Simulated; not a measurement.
A sound run on NiI₂ (R-3m), volume scaled by 0.8, no spin polarisation (DFT, PBE, PAW with the program's default frozen-core files, scalar-relativistic):

```yaml
crystal:
  lattice:
    - [1.806506374, 1.0429869413, 6.075530344]
    - [-1.806506374, 1.0429869413, 6.075530344]
    - [0.0, -2.0859738827, 6.075530344]
  atoms:
    - { symbol: Ni, position: [0.0, 0.0, 0.0] }
    - { symbol: I, position: [0.25, 0.25, 0.25] }
    - { symbol: I, position: [0.75, 0.75, 0.75] }
kpoints:
  mp_grid: { grid: [10, 10, 10] }
scf:
  occupations: { method: fermi_dirac, width: 0.1 }
  lower_state_search: "off"
hamiltonian:
  xc: pbe
  pseudopotentials: { kind: paw }
output:
  forces: true
  stress: true
  eigenvalues: true
```

It converged in 8 iterations. The run has no spin polarisation. Pressure 10.81 GPa.

The input is then changed, output keys apart:

```diff
-  mp_grid: { grid: [10, 10, 10] }
+  mp_grid: { grid: [8, 8, 8] }
-  occupations: { method: fermi_dirac, width: 0.1 }
+  occupations: { method: cold, width: 0.025 }
+basis:
+  ecutrho_ratio: 6
```

What does the program do with it?

The calculation finished and met its thresholds. Free energy -20865.1677 eV against -20865.2341 eV (not comparable, since the functional, the files or the filling changed), cell moment 0.00 μB, pressure 10.63 GPa. These settings were drawn wide on purpose, so the numbers show their effect and aren't offered as converged values.
```
basis.fft_grid_basis auto: the FFT boxes are laid along the combinations [[1, 0, -1], [0, 1, -1], [0, 0, 1]] of the cell's own vectors, 3.613, 3.613 and 6.424 Å long. The dense box has 30×30×54 points. Along the cell's own vectors, as sized, it would have 54×54×54, 3.24 times as many. Of the 12 symmetry operations that the crystal satisfies within crystal.symmetry.tolerance (time reversal apart; o …
Engine: dft
Pseudopotentials: kind: paw
Pseudopotential: Ni, paw, valence charge 18, recommended cutoff 420 eV (normal), Ni.paw
Pseudopotential: I, paw, valence charge 17, recommended cutoff 420 eV (normal), I.paw
Functional definition: PBE
  parameter kappa = 0.804
  parameter beta = 0.06672455060314922
  exchange = pbe_x(kappa = kappa, mu = beta*pi^2/3)
  correlation = pbe_c(beta = beta)
Crystal: 3 atoms, lattice volume = 68.684 Å³
Basis set: ecut = 420 eV, 1329 PW (Γ), FFT grids on a1−a3, a2−a3, a3, exchange–correlation on 60×60×108 points (8 copies of the dense FFT grid, shifted against one another)
Bands: 32, of which v1, the nominal top of the filled ones, is band 26 counted from 1 (25 counted from 0)
Symmetry: 12 space group operations
[...]
  atom   1  Ni    -0.00000000     0.00000000     0.00000000
  atom   2  I      0.00000000     0.00000000    -0.29152438
  atom   3  I      0.00000000    -0.00000000     0.29152438
  max |Σ_I F_I| component: 1.11e-16 eV/Å
--- Stress (GPa, compression-positive) ---
       12.159016       0.000000       0.000000
        0.000000      12.159016       0.000000
        0.000000       0.000000       7.572519
  P = ⅓ Tr σ = 10.6302 GPa (106.302 kbar)
--- Band table (eV; the first three rows and the last of 65) ---
  k-point 0: bands = ["-90.6297", "-51.0787", "-51.0506", "-51.0506", "-33.4258", "-33.4258", "-33.4255", "-33.4255", "-33.4199", "-33.4199", "-33.4186", "-33.4166", "-33.4154", "-33.4154", "-2.9349", "-1.3034", "5.3917", "9.0048", "9.0048", "10.5724", "10.5724", "10.7013", "11.5525", "11.8084", "11.8084", "13.1370", "13.1370", "16.8773", "17.3606", "18.7773", "18.7773", "20.6489"]
  k-point 1: bands = ["-90.6297", "-51.0787", "-51.0509", "-51.0507", "-33.4259", "-33.4255", "-33.4249", "-33.4246", "-33.4199", "-33.4198", "-33.4180", "-33.4162", "-33.4159", "-33.4156", "-2.7553", "-1.2090", "5.6217", "8.6444", "9.0038", "10.0344", "10.3821", "10.6359", "11.1490", "11.3939", "11.7490", "12.6471", "12.9227", "17.4297", "18.1342", "18.6826", "19.3990", "19.8739"]
  k-point 2: bands = ["-90.6296", "-51.0787", "-51.0515", "-51.0509", "-33.4260", "-33.4255", "-33.4228", "-33.4224", "-33.4200", "-33.4194", "-33.4172", "-33.4164", "-33.4161", "-33.4151", "-2.2523", "-0.9776", "6.2617", "7.6936", "8.3519", "8.9659", "10.0488", "10.1151", "10.5709", "11.2314", "11.4552", "12.5065", "12.6546", "16.5953", "18.4080", "19.0442", "19.9016", "20.5379"]
  k-point 64: bands = ["-90.6297", "-51.0787", "-51.0506", "-51.0506", "-33.4258", "-33.4258", "-33.4254", "-33.4254", "-33.4180", "-33.4180", "-33.4177", "-33.4175", "-33.4174", "-33.4174", "-2.4867", "-2.0040", "7.3846", "8.4173", "9.0718", "9.0718", "10.5728", "10.5728", "10.9601", "11.4907", "11.4907", "13.3863", "13.3863", "17.3572", "18.3815", "19.2484", "19.2484", "21.3473"]
```

Of two timed runs behind this (inputs of 3 atoms), the shorter took 4.3 s of wall time and the longer 7.2 s, on 2 threads of Arm Neoverse V1. Launch command: `dft run input.yaml --threads 2 --pin off --max-ram 6144MiB --backend cpu --events-out ev --progress --plain --runs-dir out`. The hosts were shared with other jobs. The program was a development build.
